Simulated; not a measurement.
## BiAu: the effect of functional

Crystal: BiAu.

```
CELL_PARAMETERS angstrom
2.22316 -2.20095 0.00000
2.22316 2.20095 0.00000
-0.16568 0.00000 5.70356
ATOMIC_POSITIONS crystal
Bi 0.00000 0.00000 0.50000
Au 0.00000 0.00000 0.00000
```

The cell comes from a database or a generator and needn't be the stable form of this composition.

Alike in all runs:

```yaml
Program: an electronic-structure code
Task: band structure
Potentials_or_basis: all-electron LAPW, scalar-relativistic
Cutoff: 255 eV (chosen from the basis error)
Basis_error_allowed: 0.001 eV/atom
k_mesh: 9 × 9 × 5
Occupations: fermi-dirac, width 0.05 eV
Spin: no spin polarisation
```

```csv
functional,pressure (GPa)
LDA,-5.6
PBEsol,-3.6
RPBE,2.2
revPBE,?
BLYP,4.7
```

Task: What does the run with functional revPBE give?

Result: Pressure 1.6 GPa.

Runs at the PBE level aren't shown here.

Cost: 5 timed runs behind this (inputs of 2 atoms) took 71 to 73 s of wall time each (median 71 s), on one thread of Arm Neoverse V1. The hosts were shared, so the times are rough. The program was a development build.
